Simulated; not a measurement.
**TiH2: lattice vibrations and screening**

The task, for TiH2: relax the cell, tighten the relaxation for response calculations, compute the phonons at Γ and, if it has a gap, its response to an electric field and read the electric field gradients at the nuclei.

Computed with an electronic-structure code (DFT PBEsol, scalar-relativistic, plane waves, PAW, unless a step's input says otherwise).

**1. Starting point**

Symmetry: I4/mmm, No. 139, tetragonal system. Conventional cell: a = 3.193 Å, b = 3.193 Å, c = 4.267 Å, α = 90.00°, β = 90.00°, γ = 90.00°. Ti (site symmetry 4/mmm) is surrounded by 8 H at 1.92 Å. Around H (site symmetry -4m2) lie 4 Ti at 1.92 Å.

Coordinates:

```
Ti H
1.0
    -1.59650    1.59650    2.13350
     1.59650   -1.59650    2.13350
     1.59650    1.59650   -2.13350
Ti H
1 2
Direct
  0.00000 0.00000 0.00000
  0.75000 0.25000 0.50000
  0.25000 0.75000 0.50000
```

The structure comes from the Crystallography Open Database.

**2. Quick check of gap, pressure and forces**

input.yaml

```yaml
crystal:
  lattice:
    - [-1.5965, 1.5965, 2.1335]
    - [1.5965, -1.5965, 2.1335]
    - [1.5965, 1.5965, -2.1335]
  atoms:
    - { symbol: Ti, position: [0.0, 0.0, 0.0] }
    - { symbol: H, position: [0.75, 0.25, 0.5] }
    - { symbol: H, position: [0.25, 0.75, 0.5] }
basis:
  ecutwfc: 420
kpoints:
  mp_grid: { grid: [8, 8, 8] }
hamiltonian:
  xc: pbesol
scf:
  occupations: { method: gaussian, width: 0.1 }
output:
  forces: true
  stress: true
  eigenvalues: true
```

Run with:

```bash
dft run input.yaml --threads 1 --pin off --max-ram 2560MiB --backend cpu --events-out ev --progress --plain --runs-dir out
```

Log, shortened:

```text
[...]
SCF converged after 7 iterations
Free energy (F): -2506.898762 eV
[...]
E sigma→0 (E₀):  -2506.894996 eV
Entropy (-TS):   -0.007533 eV (-2.511 meV/atom)
Fermi energy:    11.795311 eV
[...]
--- Forces (eV/Å), atoms counted from 1 ---
  atom   1  Ti    -0.00000000     0.00000000    -0.00000000
  atom   2  H      0.00000000     0.00000000     0.00000000
  atom   3  H     -0.00000000    -0.00000000     0.00000000
[...]
--- Stress (GPa, compression-positive) ---
       -5.431116      -0.000000       0.000000
       -0.000000      -5.431116       0.000000
        0.000000       0.000000      -5.750133
  P = ⅓ Tr σ = -5.5375 GPa (-55.375 kbar)
--- Band table (eV; the first three rows and the last of 59) ---
  k-point 0: bands = ["-45.1704", "-21.3601", "-21.3601", "-21.3412", "1.3135", "11.4499", "11.4499", "11.7203", "12.5171", "13.0972", "13.4978"]
[...]
```

Run time: 1.2 s. Hardware: 1 thread of an Arm CPU, shared host; peak memory 0.27 GiB.

Read-out: pressure -5.5 GPa, largest force 0.00 eV/Å, gap on this mesh none (metal). The gap decides the next run's mesh: 18×18×18 points.

**3. Full relaxation**

Edit input.yaml of step 2 so:

```diff
@@ -12,3 +12,3 @@
 kpoints:
-  mp_grid: { grid: [8, 8, 8] }
+  mp_grid: { grid: [18, 18, 18] }
 hamiltonian:
@@ -21 +21,6 @@
   eigenvalues: true
+relax:
+  adjacent_minimum: "off"
+  f_tol: 0.005
+  max_steps: 80
+  cell: { stress_tol: 0.05 }
```

Run with:

```bash
dft run input.yaml --threads 1 --pin off --max-ram 2560MiB --backend cpu --events-out ev --progress --plain --runs-dir out
```

Log:

```text
Warning: RAYON_NUM_THREADS=1 ignored (pool sized by the plan → 1); use --threads N
Engine: dft, aarch64-unknown-linux-gnu
Pseudopotentials: kind: paw
Pseudopotential: Ti, paw, valence charge 12, recommended cutoff 420 eV (normal), Ti.paw
Pseudopotential: H, paw, valence charge 1, recommended cutoff 420 eV (normal), H.paw
Functional definition: PBEsol
  exchange = pbesol_x
  correlation = pbesol_c
Crystal: 3 atoms, lattice volume = 21.752 Å³
Basis set: ecut = 420 eV, 427 PW (Γ), exchange–correlation on 48×48×48 points (8 copies of the dense FFT grid, shifted against one another)
Bands: 11, of which v1, the nominal top of the filled ones, is band 7 counted from 1 (6 counted from 0)
Symmetry: 16 space group operations
Space group: I4/mmm (ITA 139), of the structure as read, at distance tolerance 2.8e-5 Å
k-points: 480 of 5832
Non-local potential: Ti, projectors of the file, l = 0: 3, l = 1: 2, l = 2: 3, l = 3: 1
Non-local potential: H, projectors of the file, l = 0: 2, l = 1: 1
PAW form: soft (Blöchl's): semilocal exchange-correlation on the pseudo side does not see the compensation charge
PAW frozen core: Ti, regenerated for the run's functional, and the local potential with it (the file was generated under x = pbe(κ = 0.804, μ = 0.2195149727645171), c = pbe(β = 0.06672455060314922))
PAW one-centre angular grid: Ti, 590 points (default); XC on 64 Gauss nodes
PAW one-centre angular grid: H, 110 points (default); XC on 64 Gauss nodes
Initial density: superposition of atomic densities (neutral atoms: chi_scale 0, normalization atom), corrected by the library's trained network
Initial wavefunctions: pseudopotential atomic-orbital guess
Functional: x = pbesol(κ = 0.804, μ = 0.12345679012345678), c = pbesol(β = 0.046)
SCF iter   1: F=—  HF=-2506.905137 eV  |F-HF|=—  |Δ(HF+E_count)|=         —  Δρ=1.05e-2  dr2=1.42e-2  ethr=1.77e-3  ⟨swp⟩=4.2  Hψ=27263  notcnv=0
preconditioner: auto → none  [metal: Δε(μ)=0.002 eV  Ē_g=6.905 eV  σ=0.100 eV  W_gap=0.01  n_scr=8 (ndim 8)  ℏωp=19.5 eV  f_vac=0.000  D(μ)=1.35/eV (n_scr^D=14)  sad-step TF]
SCF iter   2: F=—  HF=-2506.901528 eV  |F-HF|=—  |Δ(HF+E_count)|=   3.61e-3  Δρ=5.84e-3  dr2=4.78e-3  ethr=1.01e-4  ⟨swp⟩=1.0  Hψ=9123  notcnv=0
SCF iter   3: F=—  HF=-2506.900003 eV  |F-HF|=—  |Δ(HF+E_count)|=   1.52e-3  Δρ=1.03e-3  dr2=2.10e-4  ethr=3.41e-5  ⟨swp⟩=2.0  Hψ=6149  notcnv=0
SCF iter   4: F=—  HF=-2506.899949 eV  |F-HF|=—  |Δ(HF+E_count)|=   5.39e-5  Δρ=4.12e-4  dr2=3.24e-5  ethr=1.50e-6  ⟨swp⟩=2.2  Hψ=8186  notcnv=0
SCF iter   5: F=—  HF=-2506.899937 eV  |F-HF|=—  |Δ(HF+E_count)|=   1.24e-5  Δρ=1.41e-4  dr2=3.62e-6  ethr=2.32e-7  ⟨swp⟩=2.9  Hψ=8049  notcnv=0
SCF iter   6: F=—  HF=-2506.899936 eV  |F-HF|=—  |Δ(HF+E_count)|=   9.21e-7  Δρ=2.46e-5  dr2=1.07e-7  ethr=2.59e-8  ⟨swp⟩=3.0  Hψ=8700  notcnv=0
SCF iter   7: F=-2506.899936 eV  HF=-2506.899936 eV  |F-HF|=6.09e-10  |Δ(HF+E_count)|=   2.49e-8  Δρ=2.18e-6  dr2=7.75e-10  ethr=7.14e-10  ⟨swp⟩=5.1  Hψ=22746  notcnv=0
SCF 1 converged in 7 iterations: F = -2506.899936 eV  dr2 = 7.75e-10
relax step   1: F+E_penalty+E_count = -2506.89993556 eV  Δ(F+E_penalty+E_count) = +0.000e0 eV  max|allowed force component| = 3.253e-19 eV/Å  Δτ_max = 0.0000 Å  P = -5.534 GPa  Ω = 21.752 Å³  (7 SCF iters, dr2 threshold 1.00e-7 eV, accepted)
Crystal: 3 atoms, lattice volume = 20.553 Å³
Basis set: ecut = 420 eV, 395 PW (Γ), exchange–correlation on 48×48×48 points (8 copies of the dense FFT grid, shifted against one another)
Initial density: handed on by an earlier stage of this run
Initial wavefunctions: those handed on with the density
iter 1 solved again at ethr=8.55e-5 eV; its pass at ethr=3.10e-3 eV (dr2=1.20e-2 eV) is discarded
SCF iter   1: F=—  HF=-2506.918071 eV  |F-HF|=—  |Δ(HF+E_count)|=         —  Δρ=8.05e-3  dr2=1.20e-2  ethr=8.55e-5  ⟨swp⟩=1.0  Hψ=33591  notcnv=0
preconditioner: auto → none  [metal: Δε(μ)=0.007 eV  Ē_g=7.324 eV  σ=0.100 eV  W_gap=0.04  n_scr=8 (ndim 8)  ℏωp=20.1 eV  f_vac=0.000  D(μ)=1.13/eV (n_scr^D=14)]
SCF iter   2: F=—  HF=-2506.914620 eV  |F-HF|=—  |Δ(HF+E_count)|=   3.45e-3  Δρ=3.16e-3  dr2=1.55e-3  ethr=8.55e-5  ⟨swp⟩=3.0  Hψ=10400  notcnv=0
SCF iter   3: F=—  HF=-2506.914159 eV  |F-HF|=—  |Δ(HF+E_count)|=   4.60e-4  Δρ=1.05e-3  dr2=1.41e-4  ethr=1.10e-5  ⟨swp⟩=2.4  Hψ=8834  notcnv=0
SCF iter   4: F=—  HF=-2506.914143 eV  |F-HF|=—  |Δ(HF+E_count)|=   1.62e-5  Δρ=1.66e-4  dr2=2.73e-6  ethr=1.01e-6  ⟨swp⟩=2.1  Hψ=6363  notcnv=0
SCF iter   5: F=-2506.914146 eV  HF=-2506.914146 eV  |F-HF|=3.98e-9  |Δ(HF+E_count)|=   2.82e-6  Δρ=1.43e-5  dr2=2.85e-8  ethr=2.14e-9  ⟨swp⟩=5.2  Hψ=23228  notcnv=0
SCF 2 converged in 5 iterations: F = -2506.914146 eV  dr2 = 2.85e-8
relax step   2: F+E_penalty+E_count = -2506.91414606 eV  Δ(F+E_penalty+E_count) = -1.421e-2 eV  max|allowed force component| = 2.530e-19 eV/Å  Δτ_max = 0.0000 Å  P = +2.658 GPa  Ω = 20.553 Å³  energy of the carried Pulay correction = +1.348e-3 eV  (5 SCF iters, dr2 threshold 3.00e-7 eV, accepted)
Crystal: 3 atoms, lattice volume = 20.906 Å³
iter 1 solved again at ethr=8.74e-6 eV; its pass at ethr=3.10e-3 eV (dr2=1.22e-3 eV) is discarded
SCF iter   1: F=—  HF=-2506.917268 eV  |F-HF|=—  |Δ(HF+E_count)|=         —  Δρ=2.59e-3  dr2=1.26e-3  ethr=8.74e-6  ⟨swp⟩=1.1  Hψ=33342  notcnv=0
preconditioner: auto → none  [metal: Δε(μ)=0.002 eV  Ē_g=7.124 eV  σ=0.100 eV  W_gap=0.01  n_scr=8 (ndim 8)  ℏωp=19.9 eV  f_vac=0.000  D(μ)=1.12/eV (n_scr^D=14)]
SCF iter   2: F=—  HF=-2506.916909 eV  |F-HF|=—  |Δ(HF+E_count)|=   3.59e-4  Δρ=1.02e-3  dr2=1.66e-4  ethr=8.74e-6  ⟨swp⟩=2.8  Hψ=8439  notcnv=0
SCF iter   3: F=—  HF=-2506.916856 eV  |F-HF|=—  |Δ(HF+E_count)|=   5.32e-5  Δρ=3.40e-4  dr2=1.49e-5  ethr=1.19e-6  ⟨swp⟩=2.4  Hψ=8207  notcnv=0
SCF iter   4: F=—  HF=-2506.916854 eV  |F-HF|=—  |Δ(HF+E_count)|=   1.94e-6  Δρ=5.52e-5  dr2=2.82e-7  ethr=2.14e-9  ⟨swp⟩=3.7  Hψ=20719  notcnv=0
SCF iter   5: F=-2506.916854 eV  HF=-2506.916854 eV  |F-HF|=1.09e-9  |Δ(HF+E_count)|=   2.94e-7  Δρ=4.57e-6  dr2=2.65e-9  ethr=2.01e-9  ⟨swp⟩=5.0  Hψ=22791  notcnv=0
SCF 3 converged in 5 iterations: F = -2506.916854 eV  dr2 = 2.65e-9
relax step   3: F+E_penalty+E_count = -2506.91685402 eV  Δ(F+E_penalty+E_count) = -2.708e-3 eV  max|allowed force component| = 1.084e-19 eV/Å  Δτ_max = 0.0000 Å  P = -0.080 GPa  Ω = 20.906 Å³  energy of the carried Pulay correction = +9.472e-4 eV  (5 SCF iters, dr2 threshold 3.00e-7 eV, accepted)
Crystal: 3 atoms, lattice volume = 20.893 Å³
iter 1 solved again at ethr=1.03e-7 eV; its pass at ethr=3.10e-3 eV (dr2=1.44e-5 eV) is discarded
SCF iter   1: F=—  HF=-2506.917024 eV  |F-HF|=—  |Δ(HF+E_count)|=         —  Δρ=4.99e-4  dr2=1.21e-5  ethr=1.03e-7  ⟨swp⟩=2.1  Hψ=33941  notcnv=0
preconditioner: auto → none  [metal: Δε(μ)=0.002 eV  Ē_g=7.148 eV  σ=0.100 eV  W_gap=0.01  n_scr=8 (ndim 8)  ℏωp=19.9 eV  f_vac=0.000  D(μ)=1.06/eV (n_scr^D=14)]
SCF iter   2: F=—  HF=-2506.917021 eV  |F-HF|=—  |Δ(HF+E_count)|=   2.31e-6  Δρ=2.47e-4  dr2=2.94e-6  ethr=8.65e-8  ⟨swp⟩=1.0  Hψ=5280  notcnv=0
SCF iter   3: F=—  HF=-2506.917022 eV  |F-HF|=—  |Δ(HF+E_count)|=   4.63e-7  Δρ=8.00e-5  dr2=1.29e-6  ethr=2.10e-8  ⟨swp⟩=2.9  Hψ=8680  notcnv=0
SCF iter   4: F=-2506.917021 eV  HF=-2506.917021 eV  |F-HF|=1.04e-9  |Δ(HF+E_count)|=   4.41e-7  Δρ=4.27e-6  dr2=1.79e-9  ethr=2.14e-9  ⟨swp⟩=2.8  Hψ=19644  notcnv=0
SCF 4 converged in 4 iterations: F = -2506.917021 eV  dr2 = 1.79e-9
relax step   4: F+E_penalty+E_count = -2506.91702137 eV  Δ(F+E_penalty+E_count) = -1.673e-4 eV  max|allowed force component| = 1.446e-19 eV/Å  Δτ_max = 0.0000 Å  P = -0.041 GPa  Ω = 20.893 Å³  energy of the carried Pulay correction = +9.648e-4 eV  (4 SCF iters, dr2 threshold 3.00e-7 eV, accepted)
Crystal: 3 atoms, lattice volume = 20.883 Å³
iter 1 solved again at ethr=2.84e-8 eV; its pass at ethr=3.10e-3 eV (dr2=3.98e-6 eV) is discarded
SCF iter   1: F=—  HF=-2506.917060 eV  |F-HF|=—  |Δ(HF+E_count)|=         —  Δρ=2.57e-4  dr2=3.33e-6  ethr=2.84e-8  ⟨swp⟩=2.1  Hψ=33020  notcnv=0
preconditioner: auto → none  [metal: Δε(μ)=0.003 eV  Ē_g=7.150 eV  σ=0.100 eV  W_gap=0.02  n_scr=8 (ndim 8)  ℏωp=19.9 eV  f_vac=0.000  D(μ)=1.03/eV (n_scr^D=12)]
SCF iter   2: F=—  HF=-2506.917058 eV  |F-HF|=—  |Δ(HF+E_count)|=   2.10e-6  Δρ=1.27e-4  dr2=8.01e-7  ethr=2.38e-8  ⟨swp⟩=1.9  Hψ=5715  notcnv=0
SCF iter   3: F=—  HF=-2506.917059 eV  |F-HF|=—  |Δ(HF+E_count)|=   1.77e-7  Δρ=5.09e-5  dr2=4.97e-7  ethr=5.72e-9  ⟨swp⟩=2.3  Hψ=8128  notcnv=0
SCF iter   4: F=-2506.917058 eV  HF=-2506.917058 eV  |F-HF|=1.19e-10  |Δ(HF+E_count)|=   1.69e-7  Δρ=2.11e-6  dr2=2.94e-10  ethr=4.26e-10  ⟨swp⟩=2.8  Hψ=19842  notcnv=0
SCF 5 converged in 4 iterations: F = -2506.917058 eV  dr2 = 2.94e-10
relax step   5: F+E_penalty+E_count = -2506.91705840 eV  Δ(F+E_penalty+E_count) = -3.703e-5 eV  max|allowed force component| = 1.084e-19 eV/Å  Δτ_max = 0.0000 Å  P = -0.001 GPa  Ω = 20.883 Å³  energy of the carried Pulay correction = +9.773e-4 eV  (4 SCF iters, dr2 threshold 5.96e-8 eV, accepted)
Initial wavefunctions: pseudopotential atomic-orbital guess (no wavefunctions were taken with the density)
iter 1 solved again at ethr=4.04e-9 eV; its pass at ethr=3.10e-3 eV (dr2=5.65e-7 eV) is discarded
SCF iter   1: F=—  HF=-2506.916178 eV  |F-HF|=—  |Δ(HF+E_count)|=         —  Δρ=1.34e-4  dr2=3.83e-7  ethr=4.04e-9  ⟨swp⟩=2.8  Hψ=41360  notcnv=0
preconditioner: auto → none  [metal: Δε(μ)=0.004 eV  Ē_g=7.150 eV  σ=0.100 eV  W_gap=0.02  n_scr=8 (ndim 8)  ℏωp=19.9 eV  f_vac=0.000  D(μ)=1.03/eV (n_scr^D=12)]
SCF iter   2: F=—  HF=-2506.916177 eV  |F-HF|=—  |Δ(HF+E_count)|=   1.10e-6  Δρ=6.68e-5  dr2=9.92e-8  ethr=2.73e-9  ⟨swp⟩=2.4  Hψ=6667  notcnv=0
SCF iter   3: F=—  HF=-2506.916178 eV  |F-HF|=—  |Δ(HF+E_count)|=   3.20e-7  Δρ=1.74e-5  dr2=4.04e-8  ethr=7.09e-10  ⟨swp⟩=2.0  Hψ=6809  notcnv=0
SCF iter   4: F=—  HF=-2506.916178 eV  |F-HF|=—  |Δ(HF+E_count)|=   5.75e-9  Δρ=1.52e-6  dr2=1.44e-10  ethr=2.89e-10  ⟨swp⟩=3.0  Hψ=8796  notcnv=0
SCF iter   5: F=-2506.916178 eV  HF=-2506.916178 eV  |F-HF|=4.55e-13  |Δ(HF+E_count)|=  1.28e-10  Δρ=9.49e-8  dr2=1.36e-12  ethr=1.00e-12  ⟨swp⟩=5.3  Hψ=18928  notcnv=0
SCF 6 converged in 5 iterations: F = -2506.916178 eV  dr2 = 1.36e-12
relax step   6: F+E_penalty+E_count = -2506.91617763 eV  Δ(F+E_penalty+E_count) = +8.808e-4 eV  max|allowed force component| = 7.228e-20 eV/Å  Δτ_max = 0.0000 Å  P = -0.023 GPa  Ω = 20.883 Å³  stress off target by 5.19e-2 GPa  SCF on the basis re-selected at this cell (its energy is not comparable with the rows above)  (5 SCF iters)
basis re-selected at this cell: Δ(F+E_penalty+E_count) = +8.808e-4 eV, ΔP = -0.022 GPa vs the last step (what re-selecting the basis moved, of the pressure what is left beyond the Pulay correction that the steps carried, after the strain that the cell walked since its last selection, with what the two solves' SCF thresholds leave and, on support functions, any second-order correction that the steps lacked; it is no measure of the basis error at this ecutwfc). This SCF's stress stands 5.19e-2 GPa from its target on what of the cell is left free (relax.cell.stress_tol is 5.00e-2 GPa) and its largest allowed force component is 7.23e-20 eV/Å (relax.f_tol is 5.00e-3 eV/Å): not within both, so this SCF does not close the relaxation
Crystal: 3 atoms, lattice volume = 20.879 Å³
iter 1 solved again at ethr=2.71e-9 eV; its pass at ethr=3.10e-3 eV (dr2=3.79e-7 eV) is discarded
SCF iter   1: F=—  HF=-2506.916187 eV  |F-HF|=—  |Δ(HF+E_count)|=         —  Δρ=7.38e-5  dr2=3.26e-7  ethr=2.71e-9  ⟨swp⟩=2.1  Hψ=32425  notcnv=0
preconditioner: auto → none  [metal: Δε(μ)=0.006 eV  Ē_g=7.151 eV  σ=0.100 eV  W_gap=0.03  n_scr=8 (ndim 8)  ℏωp=19.9 eV  f_vac=0.000  D(μ)=1.03/eV (n_scr^D=12)]
SCF iter   2: F=—  HF=-2506.916185 eV  |F-HF|=—  |Δ(HF+E_count)|=   1.97e-6  Δρ=3.64e-5  dr2=7.23e-8  ethr=2.33e-9  ⟨swp⟩=2.6  Hψ=7068  notcnv=0
SCF iter   3: F=—  HF=-2506.916185 eV  |F-HF|=—  |Δ(HF+E_count)|=   6.17e-9  Δρ=1.44e-5  dr2=2.87e-8  ethr=5.16e-10  ⟨swp⟩=2.2  Hψ=8026  notcnv=0
SCF iter   4: F=-2506.916185 eV  HF=-2506.916185 eV  |F-HF|=6.82e-12  |Δ(HF+E_count)|=   8.25e-9  Δρ=6.96e-7  dr2=3.51e-11  ethr=4.80e-11  ⟨swp⟩=2.7  Hψ=17830  notcnv=0
SCF 7 converged in 4 iterations: F = -2506.916185 eV  dr2 = 3.51e-11
relax step   7: F+E_penalty+E_count = -2506.91618484 eV  Δ(F+E_penalty+E_count) = -7.200e-6 eV  max|allowed force component| = 4.337e-19 eV/Å  Δτ_max = 0.0000 Å  P = -0.000 GPa  Ω = 20.879 Å³  energy of the carried Pulay correction = +5.437e-6 eV  (4 SCF iters, dr2 threshold 6.72e-9 eV, accepted)
iter 1 solved again at ethr=5.03e-10 eV; its pass at ethr=3.10e-3 eV (dr2=7.04e-8 eV) is discarded
SCF iter   1: F=—  HF=-2506.916183 eV  |F-HF|=—  |Δ(HF+E_count)|=         —  Δρ=2.80e-6  dr2=1.79e-10  ethr=5.03e-10  ⟨swp⟩=3.0  Hψ=42428  notcnv=0
SCF iter   2: F=—  HF=-2506.916181 eV  |F-HF|=—  |Δ(HF+E_count)|=   1.95e-6  Δρ=1.42e-6  dr2=5.17e-11  ethr=1.28e-12  ⟨swp⟩=2.0  Hψ=8703  notcnv=0
SCF iter   3: F=-2506.916181 eV  HF=-2506.916181 eV  |F-HF|=2.46e-11  |Δ(HF+E_count)|=  1.51e-10  Δρ=3.67e-7  dr2=2.80e-11  ethr=1.00e-12  ⟨swp⟩=5.3  Hψ=19230  notcnv=0
SCF 8 converged in 3 iterations: F = -2506.916181 eV  dr2 = 2.80e-11
relax step   8: F+E_penalty+E_count = -2506.91618128 eV  Δ(F+E_penalty+E_count) = +3.555e-6 eV  max|allowed force component| = 4.337e-19 eV/Å  Δτ_max = 0.0000 Å  P = -0.000 GPa  Ω = 20.879 Å³  stress off target by 6.63e-4 GPa  SCF on the basis re-selected at this cell (its energy is not comparable with the rows above)  (3 SCF iters)
basis re-selected at this cell: Δ(F+E_penalty+E_count) = +3.555e-6 eV, ΔP = -0.000 GPa vs the last step (what re-selecting the basis moved, of the pressure what is left beyond the Pulay correction that the steps carried, after the strain that the cell walked since its last selection, with what the two solves' SCF thresholds leave and, on support functions, any second-order correction that the steps lacked; it is no measure of the basis error at this ecutwfc). This SCF's stress stands 6.63e-4 GPa from its target on what of the cell is left free (relax.cell.stress_tol is 5.00e-2 GPa) and its largest allowed force component is 4.34e-19 eV/Å (relax.f_tol is 5.00e-3 eV/Å): within both
SCF converged after 3 iterations
Free energy (F): -2506.916181 eV
Harris-Foulkes:  -2506.916181 eV  (|F-HF|=2.46e-11)
Internal energy: -2506.911053 eV  (E = F + TS)
E sigma→0 (E₀):  -2506.913617 eV
Entropy (-TS):   -0.005129 eV (-1.710 meV/atom)
Fermi energy:    12.392907 eV
--- Per-component energies (eV) ---
  E_band       = -166.616684
  E_kinetic    = 303.106495
  E_local      = -861.372832  (includes V_loc(G=0)·N_el)
  E_nonlocal   = 11.571264
  E_hartree    = 349.654767
  E_xc         = -116.586535
  E_vxc        = -147.527139  (∫ρ·V_xc dr)
  E_paw        = -1023.492204  (= ΣΔE_a)
  E_vpaw       = -171.701962  (= ΣTr[D̂ρ^β])
  E_aug_tail   = -0.002222  (compensation charges beyond the density's cutoff)
  E_ewald      = -1169.929170
  E_core_change = 0.139384  (= ΣΔE_core)
  E_smearing   = -0.005129  (= −TS)
  E_closure    = 0.000000  (closes the sum)
  Σ components = -2506.916181   (vs F -2506.916181, Δ=0.00e0)
--- Forces (eV/Å), atoms counted from 1 ---
  atom   1  Ti     0.00000000     0.00000000     0.00000000
  atom   2  H     -0.00000000     0.00000000     0.00000000
  atom   3  H      0.00000000     0.00000000    -0.00000000
  max |Σ_I F_I| component: 1.58e-30 eV/Å
--- Stress (GPa, compression-positive) ---
       -0.000663      -0.000000      -0.000000
       -0.000000      -0.000663      -0.000000
       -0.000000      -0.000000       0.000373
  P = ⅓ Tr σ = -0.0003 GPa (-0.003 kbar)
--- Band table (eV; the first three rows and the last of 480) ---
  k-point 0: bands = ["-44.5152", "-20.6858", "-20.6858", "-20.6567", "1.6879", "11.9993", "11.9993", "12.3976", "13.2076", "13.6537", "14.2414"]
  k-point 1: bands = ["-44.5126", "-20.7004", "-20.6889", "-20.6618", "1.7892", "11.2925", "12.0606", "12.4389", "13.5979", "13.9852", "14.2218"]
  k-point 2: bands = ["-44.5051", "-20.7420", "-20.6979", "-20.6762", "2.0889", "10.2889", "12.2432", "12.5629", "13.3770", "14.2186", "15.1907"]
  k-point 479: bands = ["-44.4105", "-21.0991", "-20.8755", "-20.8755", "5.8581", "8.0313", "9.3052", "14.9271", "14.9762", "14.9762", "19.4598"]
--- Relaxed structure (6 steps of the walk, 6 accepted, 2 SCFs on fresh bases) ---
  F+E_penalty+E_count = -2506.91618128 eV   max|allowed force component| = 4.337e-19 eV/Å   (the final SCF, on the basis selected at the relaxed cell)
  cell:  # Å, volume = 20.8787 Å³
    - [-1.5880572600555671, 1.5880572600555671, 2.0697219990216884]
    - [1.5880572600555671, -1.5880572600555671, 2.0697219990216884]
    - [1.5880572600555671, 1.5880572600555671, -2.0697219990216884]
  atoms:
    - { symbol: Ti, position: [2.199066579677982e-36, -4.611756769953254e-34, -4.589766104156475e-34] }
    - { symbol: H, position: [0.75, 0.24999999999999997, 0.49999999999999994] }
    - { symbol: H, position: [0.24999999999999997, 0.75, 0.49999999999999994] }
```

Wall time 53 s (1 thread of an Arm CPU, shared host); peak memory 0.42 GiB.

Step by step:

| step | E - E(step 1) (eV/cell) | largest force component (eV/Å) | pressure (GPa) | volume (Å³) |
| --- | --- | --- | --- | --- |
| 1 | 0.0000 | 0.0000 | -5.53 | 21.75 |
| 2 | -0.0142 | 0.0000 | 2.66 | 20.55 |
| 3 | -0.0169 | 0.0000 | -0.08 | 20.91 |
| 4 | -0.0171 | 0.0000 | -0.04 | 20.89 |
| 5 | -0.0171 | 0.0000 | 0.00 | 20.88 |
| 6 | -0.0162 | 0.0000 | -0.02 | 20.88 |
| 7 | -0.0162 | 0.0000 | 0.00 | 20.88 |
| 8 | -0.0162 | 0.0000 | 0.00 | 20.88 |

Step 1 is the start. Steps 6, 8 each repeat the geometry before them on a plane-wave basis chosen anew, so the energy can jump there without any move.

Lengths and angles in the start's conventional setting:

|  | before | after | change |
| --- | --- | --- | --- |
| a (Å) | 3.193 | 3.176 | -0.5 % |
| b (Å) | 3.193 | 3.176 | -0.5 % |
| c (Å) | 4.267 | 4.139 | -3.0 % |
| volume (Å³/atom) | 7.25 | 6.96 | -4.0 % |
| shortest distance (Å) | 1.920 | 1.895 | -1.3 % |
| space group (0.01 Å) | I4/mmm | I4/mmm | same |

Forces and stress were held to the start's 16 operations: a distortion of lower symmetry was not tested.

(Continued in part 2 of 3.)
